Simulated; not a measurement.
# Gradients around a point defect in ZrO2 with Se replacing O

Defect: Se replacing O, neutral cell, 48 atoms; a supercell of ZrO2 (baddeleyite type, P2_1/c) built from a computed structure from the Materials Project (it need not be an observed phase), with the ions relaxed around the defect (PBE).

```
CELL_PARAMETERS angstrom
-6.02785 5.22811 5.25757
4.28012 -5.22811 5.25757
6.02785 5.22811 -5.25757
ATOMIC_POSITIONS crystal
Zr 0.88934 0.76096 0.84354
Zr 0.37231 0.25506 0.83537
Zr 0.37696 0.75503 0.34050
Zr 0.83823 0.24423 0.32973
Zr 0.46780 0.54388 0.66985
Zr 0.91554 0.00503 0.62840
Zr 0.91312 0.49660 0.12949
Zr 0.40608 0.00296 0.12718
Zr 0.58302 0.50056 0.36698
Zr 0.07595 0.96760 0.35983
Zr 0.08007 0.48664 0.86365
Zr 0.58201 0.00077 0.86688
Zr 0.12858 0.24042 0.14994
Zr 0.62198 0.74346 0.16186
Zr 0.62672 0.24129 0.65775
Zr 0.12386 0.73698 0.65266
O 0.49439 0.45656 0.11366
O 0.01006 0.95284 0.11691
O 0.97663 0.45199 0.61226
O 0.50674 0.95578 0.61624
O 0.33950 0.20773 0.20854
O 0.83365 0.69784 0.19864
O 0.84081 0.20128 0.71030
O 0.34809 0.71778 0.70923
Se 0.14649 0.31421 0.44671
O 0.63780 0.78674 0.40522
O 0.63940 0.28592 0.90617
O 0.13930 0.78260 0.90002
O 0.63495 0.47351 0.60832
O 0.11786 0.96112 0.59888
O 0.11634 0.45811 0.09970
O 0.60503 0.95823 0.09628
O 0.38810 0.54164 0.39682
O 0.86333 0.02286 0.38820
O 0.88299 0.53528 0.89956
O 0.37663 0.03946 0.89499
O 0.86133 0.71784 0.59144
O 0.37656 0.20929 0.60156
O 0.35599 0.71068 0.09332
O 0.85561 0.21134 0.09639
O 0.68464 0.81923 0.81056
O 0.15958 0.29348 0.78943
O 0.16215 0.78389 0.29709
O 0.64080 0.29190 0.27732
O 0.50858 0.54851 0.89079
O 0.01064 0.04391 0.88156
O 0.97949 0.54082 0.37842
O 0.50498 0.04619 0.38182
```

Sites (sets of like atoms) are named by element and the number of their first atom in this list.

The defect sits at fractional position (0.1465, 0.3142, 0.4467).

All values are calculated (DFT, PBE, plane waves and PAW, scalar-relativistic, 420 eV cutoff, Γ-centred 3×3×3 k-points, Fermi–Dirac smearing 0.01 eV), not measured.

C_Q = eQV_zz/h, which is 24.18 MHz for Q = 1 b and V_zz = 10²¹ V/m²; η = (V_xx − V_yy)/V_zz.

Moments used: Q(91Zr) = -176.0 mb; Q(17O) = -25.58 mb. A dash for C_Q marks nuclei without such a moment.

The last gradient column comes from a run on the pure host: its own cell of 12 atoms at the same lattice, PBE, 5×5×5 k-points, ions relaxed with PBE. Small differences can come from the two k-meshes. Its pressure is 3 GPa.

Problem. List the sites by distance from the defect with their parameters.

Solution. The run is not spin-polarised.

```csv
site,atoms alike,distance (Å),to the next image (Å),V_zz (10²¹ V/m²),η,C_Q (MHz),V_zz (η) in the pure host
Se,1,0.00,8.56,6.31,0.30,–,O 1.11 (0.74)
Zr5,1,2.41,6.36,-8.18,0.62,34.8,5.46 (0.09)
Zr4,1,2.46,7.27,13.09,0.70,-55.7,5.46 (0.09)
Zr10,1,2.55,6.14,-7.69,0.94,32.7,5.46 (0.09)
Zr13,1,2.60,7.03,9.20,0.47,-39.2,5.46 (0.09)
O38,1,2.72,6.67,-0.94,0.88,0.579,1.11 (0.74)
O34,1,2.73,7.10,-1.97,0.10,1.22,1.11 (0.74)
O24,1,2.78,6.39,1.82,0.45,-1.12,1.11 (0.68)
O33,1,2.84,7.58,1.63,0.59,-1.01,1.11 (0.74)
Zr8,1,5.19,5.62,8.18,0.22,-34.8,5.46 (0.09)
O35,1,5.68,5.77,1.00,0.70,-0.618,1.11 (0.74)
```

The nearest sites are listed, then the nearest (where missing) and the farthest of each element: 11 of 48 sites, with |V_zz| up to 7.83 on the others.

Against the pure host, among the host's own atoms, the gradient tensor moves most on Zr5 at 2.41 Å, by 11.74 along its most changed direction (V_zz from 5.46 to -8.18); on O35, the farthest listed (5.68 Å), it moves by 0.48. On Zr10, O38 and O34 the largest value lies along another axis than in the host, so the two V_zz can't be compared directly.

The impurity has 4 Zr at 2.41–2.60 Å.

The defect repeats with the cell of 48 atoms, so it feels its images. Zr8 and O35 lie about as near to a second image as to the first, so V_zz and η there (zeros too) aren't those beside a lone defect. Without spin–orbit coupling (the program notes it for Zr) the gradients can shift by some per cent, and by up to a factor of two, as the program warns. The cell keeps the host's lattice, and with the defect in it the PBE pressure is 10 GPa. Where η is near 1 the sign of V_zz means little.

Of two timed runs behind this (inputs of 12 to 48 atoms), the shorter needed 57 s of wall time and the longer 16 min, on 1 to 4 threads of Arm Neoverse N1 or Arm Neoverse V2. Launch command of the longer: `dft run input.yaml --threads 4 --pin off --max-ram 8192MiB --backend cpu --events-out ev --progress --plain --runs-dir out`. The machines were shared with other jobs. The program was a development build.
